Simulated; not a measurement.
## TiTeS (P3m1): electronic heat capacity and spin susceptibility from the density of states

Method: DFT r2SCAN, scalar-relativistic, plane waves, PAW.

Cutoff 500 eV; k points 15×15×8 on the computed 3-atom cell (Γ-centred); Gaussian smearing, width 0.10 eV; no spin polarisation.

Relaxed cell: P3m1, a = 3.608 Å, b = 3.608 Å, c = 6.552 Å, α = 90.00°, β = 90.00°, γ = 120.00°, 3 atoms in the primitive cell. Whether it is the stable form of this composition wasn't checked.

The density of states at the Fermi level is 0.638 states/eV in the cell of 3 atoms (1 formula unit; both spins, tetrahedra on a 23×23×12 mesh).

Problem. What Sommerfeld coefficient and Pauli susceptibility does this give?

Solution. Per formula unit N(E_F) = 0.638 states/eV. γ = (π²/3) k_B² N(E_F) N_A = 2.357 mJ/(mol K²) per state/eV, so γ = 1.5 mJ/(mol K²), a mole of formula units. χ_P = μ_B² N(E_F) N_A = 3.23×10⁻⁵ emu/mol per state/eV gives 2.1×10⁻⁵ emu/mol. This is the bare band result: a measured γ of the same phase is as a rule larger by a factor 1 + λ from phonons and spin fluctuations, the spin part of χ is larger by the Stoner factor, and a measured χ also holds orbital and core terms. N(E_F) at one energy is sensitive to the mesh where the density of states has sharp peaks.

Spin-orbit coupling is left out, which matters for the bands of heavy elements. The cell holds layers, and where no dispersion correction was added their binding is poorly described.

A ferromagnetic start lost its moments in a first run, so spin was left out; other magnetic orders weren't tried.

Cost: the run behind this (3 atoms in its input, 2 SCF iterations) took 94 s (wall time) on one thread (processor not recorded). The program was a development build.
